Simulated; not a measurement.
# SiTe2 (P-3m1): relaxation of cell and atoms with LDA

Aim: the relaxation of cell and atoms of SiTe2 with LDA.

Program: an electronic-structure code. These are calculated values, not measurements. Logs are shortened: lines on timing, memory, paths and dates and some standing lists are left out, and cuts for length are marked.

**1. The crystal as given**

It takes space group P-3m1 (No. 164, trigonal). The conventional cell has a = 3.800 Å, b = 3.800 Å, c = 7.079 Å, α = 90.00°, β = 90.00°, γ = 120.00°. Te (site symmetry 3m) has 3 Si at 2.72 Å as nearest neighbours. Si (site symmetry -3m) is surrounded by 6 Te at 2.72 Å.

The cell comes from a database or a generator and needn't be the stable form of this composition.

**2. Relaxation of cell and atoms, LDA**

Input file input.yaml:

```yaml
crystal:
  lattice:
    - [3.8004703723, 0.0, 0.0]
    - [-1.9002351861, 3.2913038887, 0.0]
    - [0.0, 0.0, 7.0790864]
  atoms:
    - { symbol: Te, position: [0.6666666667, 0.3333333333, 0.2265916] }
    - { symbol: Te, position: [0.3333333333, 0.6666666667, 0.7734084] }
    - { symbol: Si, position: [0.0, 0.0, 0.0] }
hamiltonian:
  xc: lda
  pseudopotentials: { kind: paw }
kpoints:
  mp_grid: { grid: [8, 8, 4] }
scf:
  occupations: { method: fermi_dirac, width: 0.05 }
output:
  forces: true
  stress: true
  eigenvalues: true
  write_density: true
  write_potential: true
  elf: true
  volumetric_format: npy
relax:
  f_tol: 0.01
  max_steps: 40
  cell: { stress_tol: 0.05 }
```

Potentials or basis: built-in PAW.

On the command line:

```bash
$ dft run input.yaml --threads 2 --pin off --max-ram 5632MiB --backend cpu --events-out ev --progress --plain --runs-dir out
```

Output:

```text
Warning: RAYON_NUM_THREADS=2 ignored (pool sized by the plan → 2); use --threads N
Engine: dft, x86_64-unknown-linux-gnu
Pseudopotentials: kind: paw
Pseudopotential: Te, paw, valence charge 16, recommended cutoff 420 eV (normal), Te.paw
Pseudopotential: Si, paw, valence charge 4, recommended cutoff 420 eV (normal), Si.paw
Functional definition: SPW92
  exchange = slater_x
  correlation = pw_c
Crystal: 3 atoms, lattice volume = 88.549 Å³
Basis set: ecut = 420 eV, 1739 PW (Γ)
Bands: 22, of which v1, the nominal top of the filled ones, is band 18 counted from 1 (17 counted from 0)
Symmetry: 12 space group operations
Space group: P-3m1 (ITA 164), of the structure as read, at distance tolerance 4.5e-5 Å
k-points: 35 of 256
Non-local potential: Te, projectors of the file, l = 0: 2, l = 1: 2, l = 2: 2, l = 3: 2
Non-local potential: Si, projectors of the file, l = 0: 2, l = 1: 2, l = 2: 2
PAW form: soft (Blöchl's): semilocal exchange-correlation on the pseudo side does not see the compensation charge
PAW frozen core: Te, regenerated for the run's functional, and the local potential with it (the file was generated under x = pbe(κ = 0.804, μ = 0.2195149727645171), c = pbe(β = 0.06672455060314922))
PAW frozen core: Si, regenerated for the run's functional, and the local potential with it (the file was generated under x = pbe(κ = 0.804, μ = 0.2195149727645171), c = pbe(β = 0.06672455060314922))
PAW one-centre angular grid: Te, 590 points (default); XC on 64 Gauss nodes
PAW one-centre angular grid: Si, 110 points (default); XC on 64 Gauss nodes
Initial density: superposition of atomic densities (neutral atoms: chi_scale 0, normalization atom), corrected by the library's trained network
Initial wavefunctions: pseudopotential atomic-orbital guess
Functional: x = slater, c = lda
SCF iter   1: F=—  HF=-14262.929154 eV  |F-HF|=—  |Δ(HF+E_count)|=         —  Δρ=4.25e-3  dr2=8.76e-3  ethr=1.77e-3  ⟨swp⟩=6.8  Hψ=4050  notcnv=0
preconditioner: auto → LDOS  [metal: Δε(μ)=0.018 eV  Ē_g=8.416 eV  σ=0.050 eV  W_gap=0.09  n_scr=22 (ndim 8)  ℏωp=15.8 eV  f_vac=0.057  D(μ)=1.43/eV (n_scr^D=2)  β→1.0]
SCF iter   2: F=—  HF=-14262.925631 eV  |F-HF|=—  |Δ(HF+E_count)|=   3.52e-3  Δρ=7.70e-4  dr2=7.90e-4  ethr=2.43e-5  ⟨swp⟩=2.8  Hψ=1818  notcnv=0
SCF iter   3: F=—  HF=-14262.925354 eV  |F-HF|=—  |Δ(HF+E_count)|=   2.76e-4  Δρ=3.48e-4  dr2=1.81e-4  ethr=2.20e-6  ⟨swp⟩=2.0  Hψ=1403  notcnv=0
SCF iter   4: F=—  HF=-14262.925290 eV  |F-HF|=—  |Δ(HF+E_count)|=   6.49e-5  Δρ=9.92e-5  dr2=1.02e-5  ethr=5.02e-7  ⟨swp⟩=2.0  Hψ=1403  notcnv=0
SCF iter   5: F=—  HF=-14262.925285 eV  |F-HF|=—  |Δ(HF+E_count)|=   4.09e-6  Δρ=1.60e-5  dr2=3.92e-7  ethr=2.83e-8  ⟨swp⟩=2.0  Hψ=1403  notcnv=0
SCF iter   6: F=-14262.925285 eV  HF=-14262.925285 eV  |F-HF|=1.10e-8  |Δ(HF+E_count)|=   6.34e-8  Δρ=4.53e-6  dr2=2.37e-8  ethr=2.78e-10  ⟨swp⟩=10.1  Hψ=5516  notcnv=0
SCF 1 converged in 6 iterations: F = -14262.925285 eV  dr2 = 2.37e-8
relax step   1: F+E_penalty+E_count = -14262.92528540 eV  Δ(F+E_penalty+E_count) = +0.000e0 eV  max|allowed force component| = 1.624e-3 eV/Å  Δτ_max = 0.0000 Å  P = -2.561 GPa  Ω = 88.549 Å³  (6 SCF iters, dr2 threshold 1.00e-7 eV, accepted)
Crystal: 3 atoms, lattice volume = 78.690 Å³
Basis set: ecut = 420 eV, 1523 PW (Γ)
Initial density: handed on by an earlier stage of this run
Initial wavefunctions: those handed on with the density
iter 1 solved again at ethr=2.57e-4 eV; its pass at ethr=3.10e-3 eV (dr2=9.25e-2 eV) is discarded
SCF iter   1: F=—  HF=-14262.941786 eV  |F-HF|=—  |Δ(HF+E_count)|=         —  Δρ=5.75e-3  dr2=9.45e-2  ethr=2.57e-4  ⟨swp⟩=1.3  Hψ=4975  notcnv=0
preconditioner: auto → LDOS  [metal: Δε(μ)=0.040 eV  Ē_g=8.670 eV  σ=0.050 eV  W_gap=0.20  n_scr=22 (ndim 8)  ℏωp=16.7 eV  f_vac=0.010  D(μ)=1.56/eV (n_scr^D=4)  β→1.0]
SCF iter   2: F=—  HF=-14262.933965 eV  |F-HF|=—  |Δ(HF+E_count)|=   7.82e-3  Δρ=5.29e-3  dr2=5.11e-2  ethr=2.57e-4  ⟨swp⟩=3.2  Hψ=1664  notcnv=0
[... 54 lines left out ...]
Crystal: 3 atoms, lattice volume = 78.262 Å³
Basis set: ecut = 420 eV, 1545 PW (Γ)
iter 1 solved again at ethr=3.92e-7 eV; its pass at ethr=3.10e-3 eV (dr2=1.41e-4 eV) is discarded
SCF iter   1: F=—  HF=-14262.997774 eV  |F-HF|=—  |Δ(HF+E_count)|=         —  Δρ=4.89e-4  dr2=1.33e-4  ethr=3.92e-7  ⟨swp⟩=3.2  Hψ=4664  notcnv=0
preconditioner: auto → Kerker (q_TF=auto, 2.397 Å⁻¹)  [metal: Δε(μ)=0.020 eV  Ē_g=8.644 eV  σ=0.050 eV  W_gap=0.10  n_scr=22 (ndim 8)  ℏωp=16.8 eV  f_vac=0.008  D(μ)=1.35/eV (n_scr^D=2)]
SCF iter   2: F=—  HF=-14262.997745 eV  |F-HF|=—  |Δ(HF+E_count)|=   2.85e-5  Δρ=2.69e-4  dr2=4.67e-5  ethr=3.70e-7  ⟨swp⟩=1.0  Hψ=784  notcnv=0
SCF iter   3: F=—  HF=-14262.997734 eV  |F-HF|=—  |Δ(HF+E_count)|=   1.15e-5  Δρ=3.75e-5  dr2=3.48e-6  ethr=1.30e-7  ⟨swp⟩=3.0  Hψ=1374  notcnv=0
SCF iter   4: F=—  HF=-14262.997733 eV  |F-HF|=—  |Δ(HF+E_count)|=   6.57e-7  Δρ=1.74e-5  dr2=7.75e-7  ethr=9.66e-9  ⟨swp⟩=1.8  Hψ=870  notcnv=0
SCF iter   5: F=-14262.997733 eV  HF=-14262.997733 eV  |F-HF|=3.93e-8  |Δ(HF+E_count)|=   1.38e-7  Δρ=4.57e-6  dr2=5.36e-8  ethr=3.44e-10  ⟨swp⟩=8.5  Hψ=5605  notcnv=0
SCF 7 converged in 5 iterations: F = -14262.997733 eV  dr2 = 5.36e-8
relax step   7: F+E_penalty+E_count = -14262.99773290 eV  Δ(F+E_penalty+E_count) = -2.042e-4 eV  max|allowed force component| = 7.720e-3 eV/Å  Δτ_max = 0.0139 Å  P = -0.002 GPa  Ω = 78.262 Å³  energy of the carried Pulay correction = +2.468e-3 eV  (5 SCF iters, dr2 threshold 1.24e-7 eV, accepted)
Initial wavefunctions: pseudopotential atomic-orbital guess (no wavefunctions were taken with the density)
iter 1 solved again at ethr=3.82e-7 eV; its pass at ethr=3.10e-3 eV (dr2=1.38e-4 eV) is discarded
SCF iter   1: F=—  HF=-14262.995862 eV  |F-HF|=—  |Δ(HF+E_count)|=         —  Δρ=1.14e-4  dr2=1.55e-6  ethr=3.82e-7  ⟨swp⟩=3.0  Hψ=5854  notcnv=0
preconditioner: auto → Kerker (q_TF=auto, 2.397 Å⁻¹)  [metal: Δε(μ)=0.022 eV  Ē_g=8.644 eV  σ=0.050 eV  W_gap=0.11  n_scr=22 (ndim 8)  ℏωp=16.8 eV  f_vac=0.008  D(μ)=1.35/eV (n_scr^D=2)]
SCF iter   2: F=—  HF=-14262.995861 eV  |F-HF|=—  |Δ(HF+E_count)|=   3.19e-7  Δρ=5.82e-5  dr2=4.52e-7  ethr=4.29e-9  ⟨swp⟩=2.0  Hψ=1400  notcnv=0
SCF iter   3: F=—  HF=-14262.995862 eV  |F-HF|=—  |Δ(HF+E_count)|=   1.11e-7  Δρ=1.22e-5  dr2=5.83e-8  ethr=1.26e-9  ⟨swp⟩=2.1  Hψ=1140  notcnv=0
SCF iter   4: F=—  HF=-14262.995862 eV  |F-HF|=—  |Δ(HF+E_count)|=   8.52e-9  Δρ=1.43e-6  dr2=6.12e-9  ethr=1.62e-10  ⟨swp⟩=2.1  Hψ=920  notcnv=0
SCF iter   5: F=—  HF=-14262.995862 eV  |F-HF|=—  |Δ(HF+E_count)|=   1.38e-9  Δρ=5.22e-7  dr2=7.73e-10  ethr=1.70e-11  ⟨swp⟩=2.2  Hψ=995  notcnv=0
SCF iter   6: F=—  HF=-14262.995862 eV  |F-HF|=—  |Δ(HF+E_count)|=  1.22e-10  Δρ=1.66e-7  dr2=3.36e-11  ethr=2.15e-12  ⟨swp⟩=2.0  Hψ=922  notcnv=0
SCF iter   7: F=-14262.995862 eV  HF=-14262.995862 eV  |F-HF|=0.00e0  |Δ(HF+E_count)|=    0.00e0  Δρ=3.13e-8  dr2=8.12e-13  ethr=1.00e-12  ⟨swp⟩=6.1  Hψ=3350  notcnv=0
SCF 8 converged in 7 iterations: F = -14262.995862 eV  dr2 = 8.12e-13
relax step   8: F+E_penalty+E_count = -14262.99586152 eV  Δ(F+E_penalty+E_count) = +1.871e-3 eV  max|allowed force component| = 7.843e-3 eV/Å  Δτ_max = 0.0000 Å  P = -0.018 GPa  Ω = 78.262 Å³  stress off target by 3.29e-2 GPa  SCF on the basis re-selected at this cell (its energy is not comparable with the rows above)  (7 SCF iters)
basis re-selected at this cell: Δ(F+E_penalty+E_count) = +1.871e-3 eV, ΔP = -0.017 GPa vs the last step (what re-selecting the basis moved, of the pressure what is left beyond the Pulay correction that the steps carried, after the strain that the cell walked since its last selection, with what the two solves' SCF thresholds leave and, on support functions, any second-order correction that the steps lacked; it is no measure of the basis error at this ecutwfc). The dense FFT grid was sized anew with the basis: this SCF ran on 25×25×45 points, the steps before it on 27×27×48, so part of this shift can come from that change (see relax.cell in the input reference). This SCF's stress stands 3.29e-2 GPa from its target on what of the cell is left free (relax.cell.stress_tol is 5.00e-2 GPa) and its largest allowed force component is 7.84e-3 eV/Å (relax.f_tol is 1.00e-2 eV/Å): within both
SCF converged after 7 iterations
Free energy (F): -14262.995862 eV
Harris-Foulkes:  -14262.995862 eV  (|F-HF|=0.00e0)
Internal energy: -14262.984826 eV  (E = F + TS)
E sigma→0 (E₀):  -14262.990344 eV
Entropy (-TS):   -0.011035 eV (-3.678 meV/atom)
Fermi energy:    9.316532 eV
--- Per-component energies (eV) ---
  E_band       = -487.023781
  E_kinetic    = 406.468986
  E_local      = -2508.770467  (includes V_loc(G=0)·N_el)
  E_nonlocal   = -583.513920
  E_hartree    = 1612.684398
  E_xc         = -303.900393
  E_vxc        = -258.688560  (∫ρ·V_xc dr)
  E_paw        = -9505.927514  (= ΣΔE_a)
  E_vpaw       = -767.888219  (= ΣTr[D̂ρ^β])
  E_aug_tail   = -0.000391  (compensation charges beyond the density's cutoff)
  E_ewald      = -3381.467179
  E_core_change = 1.441653  (= ΣΔE_core)
  E_smearing   = -0.011035  (= −TS)
  E_closure    = 0.000000  (closes the sum)
  Σ components = -14262.995862   (vs F -14262.995862, Δ=0.00e0)
--- Forces (eV/Å), atoms counted from 1 ---
  atom   1  Te    -0.00000000    -0.00000000     0.00784326
  atom   2  Te     0.00000000     0.00000000    -0.00784326
  atom   3  Si     0.00000000    -0.00000000     0.00000000
  max |Σ_I F_I| component: 3.47e-18 eV/Å
--- Stress (GPa, compression-positive) ---
       -0.032851      -0.000000       0.000000
       -0.000000      -0.032851       0.000000
        0.000000       0.000000       0.010933
  P = ⅓ Tr σ = -0.0183 GPa (-0.183 kbar)
--- Band table (eV; the first three rows and the last of 35) ---
  k-point 0: bands = ["-27.3984", "-27.3984", "-27.3980", "-27.3980", "-27.3693", "-27.3693", "-27.3654", "-27.3654", "-27.3621", "-27.3594", "-4.6299", "-2.5061", "2.1259", "8.5744", "8.7660", "8.7660", "9.2266", "9.2266", "10.3591", "12.6837", "12.7199", "12.7199"]
  k-point 1: bands = ["-27.3985", "-27.3985", "-27.3980", "-27.3980", "-27.3688", "-27.3688", "-27.3659", "-27.3659", "-27.3617", "-27.3597", "-4.5441", "-2.7482", "2.7243", "7.1942", "8.7335", "8.7335", "9.3073", "9.3073", "11.0749", "12.5500", "12.5500", "12.5534"]
  k-point 2: bands = ["-27.3985", "-27.3985", "-27.3980", "-27.3980", "-27.3679", "-27.3679", "-27.3667", "-27.3667", "-27.3610", "-27.3605", "-4.4391", "-2.9905", "3.5785", "5.9207", "8.7078", "8.7078", "9.3843", "9.3843", "11.4293", "12.3882", "12.3882", "12.4537"]
  k-point 34: bands = ["-27.3945", "-27.3941", "-27.3902", "-27.3902", "-27.3717", "-27.3709", "-27.3705", "-27.3690", "-27.3538", "-27.3537", "-1.7083", "-1.5766", "1.0749", "3.9021", "4.3652", "5.0627", "8.1498", "8.3056", "10.2549", "12.1167", "12.2938", "13.2869"]
--- Relaxed structure (7 steps of the walk, 6 accepted, 1 SCFs on fresh bases) ---
  F+E_penalty+E_count = -14262.99586152 eV   max|allowed force component| = 7.843e-3 eV/Å   (the final SCF, on the basis selected at the relaxed cell)
  cell:  # Å, volume = 78.2616 Å³
    - [3.714690575112131, -2.8215892700584272e-11, -1.1870484320825362e-17]
    - [-1.8573452875316296, 3.2170164052598396, 1.1870484320825364e-17]
    - [-2.2110995715059143e-17, 1.276578932836399e-17, 6.548963256249177]
  atoms:
    - { symbol: Te, position: [0.6666666666666665, 0.3333333333333332, 0.24839705652887528] }
    - { symbol: Te, position: [0.33333333333333326, 0.6666666666666664, 0.7516029434711247] }
    - { symbol: Si, position: [7.987560022084211e-35, 4.713765786395092e-35, 9.273015376718553e-69] }
```

It took 33 s on 2 threads of Intel Xeon at 2.50GHz (Skylake/Cascade Lake), shared host; peak memory 0.42 GiB.

What came out:

| Item | Value |
| --- | --- |
| Free energy | -14262.9959 eV |
| Relaxed volume | 26.09 Å³/atom |
| Relaxed cell | a = 3.715 Å, b = 3.715 Å, c = 6.549 Å, α = 90.00°, β = 90.00°, γ = 120.00° |
| Space group after relaxing (to 0.05 Å) | P-3m1 (No. 164) |
| Energy gained by relaxing | 23.5 meV/atom |
| Ionic steps | 7 |
| Pressure after relaxing | 0.0 GPa |
| Largest force after relaxing | 0.008 eV/Å |
| Band gap on the k mesh | none (metal or under the smearing width) |

Forces on the atoms (eV/Å):
```
Te   0.000  0.000  0.008
Te   0.000  0.000 -0.008
Si   0.000  0.000  0.000
```

Step by step:
| step | energy change (eV) | largest force (eV/Å) | volume (Å³) |
| --- | --- | --- | --- |
| 1 | 0.0000 | 0.0016 | 88.55 |
| 2 | -0.0587 | 0.0555 | 82.58 |
| 3 | -0.0662 | 0.0220 | 80.33 |
| 4 | -0.0711 | 0.0754 | 78.32 |
| 5 | -0.0722 | 0.0445 | 77.86 |
| 6 | -0.0724 | 0.0077 | 78.26 |
| 7 | -0.0706 | 0.0078 | 78.26 |

Final structure:
```yaml
crystal:
  lattice:
    - [3.71469, 0.00000, 0.00000]
    - [-1.85735, 3.21702, 0.00000]
    - [0.00000, 0.00000, 6.54896]
  atoms:
    - { symbol: Te, position: [0.66667, 0.33333, 0.24840] }
    - { symbol: Te, position: [0.33333, 0.66667, 0.75160] }
    - { symbol: Si, position: [0.00000, 0.00000, 0.00000] }
```

Levels at points of the mesh, in eV from the Fermi level:
```csv
k point,band 15,band 16,band 17,band 18,band 19,band 20,band 21,band 22
"(0.00, 0.00, 0.00)",-0.55,-0.55,-0.09,-0.09,1.04,3.37,3.40,3.40
"(0.00, 0.00, -0.50)",-0.61,-0.61,0.07,0.07,2.11,3.07,3.07,3.14
"(0.00, -0.50, 0.00)",-3.88,-2.95,-2.51,-0.46,0.01,2.75,3.65,3.86
"(0.00, -0.50, -0.50)",-2.80,-2.70,-1.55,-0.89,-0.85,2.18,3.34,3.88
```

Caveat: the plane-wave basis is chosen anew once the cell has moved, so the energies of steps on either side of that aren't comparable; the PAW data sets come from PBE, with cores solved anew for the run's functional, which leaves a small shift of forces and pressure.
